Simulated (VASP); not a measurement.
A run of VASP 6.6.1 is set up as follows.

INCAR

```
ALGO     = Fast           # electronic algorithm
EDIFF    = 1E-6           # SCF threshold, eV
EDIFFG   = -0.01          # ionic threshold
ENCUT    = 600            # plane-wave cutoff, eV
GGA      = RE             # functional
IBRION   = 2              # ionic algorithm
ISIF     = 3              # what is computed and relaxed
ISMEAR   = -1             # smearing method
LASPH    = T              # aspherical terms in the spheres
LCHARG   = F              # write CHGCAR
LREAL    = F              # projectors in reciprocal space
LWAVE    = F              # write WAVECAR
NELM     = 80             # most SCF steps
NSW      = 60             # ionic steps
PREC     = Accurate       # precision mode
SIGMA    = 0.05           # smearing width, eV
```

KPOINTS

```
k-points
0
Gamma
  8 8 5
```

Contents of POSCAR:

```
CdO
1.0
    3.6438946123      0.0000000000      0.0000000000
   -1.8219473062      3.1557053030      0.0000000000
    0.0000000000      0.0000000000      5.7284941100
Cd O
2 2
Direct
    0.3333333333      0.6666666667      0.9986615200
    0.6666666667      0.3333333333      0.4986615200
    0.3333333333      0.6666666667      0.3862384800
    0.6666666667      0.3333333333      0.8862384800
```

Potentials or basis: VASP PAW PBE potentials, release 64 (Cd, O).

The run is started by

```sh
$ cat potpaw_PBE.64/Cd/POTCAR potpaw_PBE.64/O/POTCAR > POTCAR
$ mpirun -np 1 vasp_std > vasp.out
```

**Question.** What does it give for the relaxed volume?

**Answer.** 17.56 Å³/atom.

**Question.** Predict the relaxed cell.

**Answer.** a = 3.715 Å, b = 3.715 Å, c = 5.877 Å, α = 90.00°, β = 90.00°, γ = 120.00°.

**Question.** Predict the band gap on the k mesh.

**Answer.** None (metal or under the smearing width).

**Question.** Estimate the space group after relaxing (to 0.05 Å).

**Answer.** P6_3mc (No. 186).

The path:
```tsv
step	energy change (eV)	largest force (eV/Å)	pressure (GPa)	volume (Å³)
1	0.0000	0.0148	6.14	65.87
2	-0.0632	0.0180	-2.15	72.08
3	-0.0767	0.0081	0.02	70.12
4	-0.0767	0.0085	-0.10	70.21
5	-0.0768	0.0136	0.02	70.11
6	-0.0768	0.0189	0.13	70.02
7	-0.0769	0.0203	0.14	70.04
8	-0.0771	0.0249	0.09	70.09
9	-0.0772	0.0103	-0.03	70.20
10	-0.0772	0.0061	-0.06	70.23
```

Caveat: the PAW data sets were made with another functional, which shifts forces and pressure a little.

Timing: the revPBE cell relaxation behind this (4 atoms in its input) took 3.8 min of wall time on one MPI rank of Intel Xeon Platinum 8488C (Sapphire Rapids). The host was shared, so the time is rough.
